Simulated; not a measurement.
## Gradients around a point defect in LiF with oxygen replacing F

Defect: oxygen replacing F, cell charge -1, 54 atoms; a supercell of LiF (rock salt type, Fm-3m) built from an entry of the Crystallography Open Database (COD), with all atoms left at the host's positions.

Space group Fm-3m (No. 225); a = 12.0840 Å.

| site | Wyckoff | site symmetry | x | y | z |
| --- | --- | --- | --- | --- | --- |
| Li1 | 32f | .3m | 0.3333 | 0.8333 | 0.8333 |
| Li2 | 24e | 4m.m | 0.5000 | 0.0000 | 0.8333 |
| Li6 | 48h | m.m2 | 0.8333 | 0.1667 | 0.0000 |
| Li27 | 4a | m-3m | 0.0000 | 0.5000 | 0.5000 |
| O | 4b | m-3m | 0.5000 | 0.0000 | 0.0000 |
| F29 | 48i | m.m2 | 0.6667 | 0.1667 | 0.0000 |
| F32 | 32f | .3m | 0.8333 | 0.1667 | 0.1667 |
| F42 | 24e | 4m.m | 0.0000 | 0.5000 | 0.3333 |

One atom of each set is listed; the run and its k-mesh use a cell of 54 atoms with edges of 8.54, 8.54, 8.54 Å.

The numbers come from a DFT calculation (PBE, plane waves and PAW, scalar-relativistic, 420 eV cutoff, Γ-centred 3×3×3 k-points, Fermi–Dirac smearing 0.01 eV, cell charge -1).

V_zz is the principal component of the electric field gradient with the largest magnitude, η = (V_xx − V_yy)/V_zz and C_Q = eQV_zz/h.

Moments used: Q(17O) = -25.58 mb; Q(7Li) = -40.10 mb. A dash for C_Q marks nuclei without such a moment.

Question: List the sites by distance from the defect with their parameters.

Answer: The run is not spin-polarised.

```tsv
site	atoms alike	distance (Å)	V_zz (10²¹ V/m²)	η	C_Q (MHz)
O	1	0.00	0.00	–	0
Li2	6	2.01	-0.26	0.00	0.257
F29	12	2.85	-1.42	0.08	–
Li1	8	3.49	-0.017	0.00	0.016
F42	6	4.03	-0.27	0.00	–
Li6	12	4.50	0.024	0.03	-0.023
F32	8	4.93	0.33	0.00	–
Li27	1	6.04	0.00	–	0
```

In the pure host every site is cubic and has no gradient, so all of these come from the defect and its images; values under about 0.05 can also be numerical noise.

The impurity has 6 Li at 2.01 Å.

The defect repeats with the cell of 54 atoms, so it feels its images. Li6, F32 and Li27 lie about as near to a second image as to the first, so V_zz and η there (zeros too) aren't those beside a lone defect. A uniform background compensates the cell's charge. The neighbours have not yet relaxed around the defect (largest force 1.3 eV/Å), and relaxing can change the values around it severalfold.

The run behind this (54 atoms in its input) needed 28 s of wall time on one thread of Intel Xeon 6975P-C (Granite Rapids), with a peak memory of 1.1 GiB. Launch command: `dft run input.yaml --threads 1 --pin off --max-ram 3072MiB --backend cpu --events-out ev --progress --plain --runs-dir out`. The machine was shared with other jobs. The program was a development build.
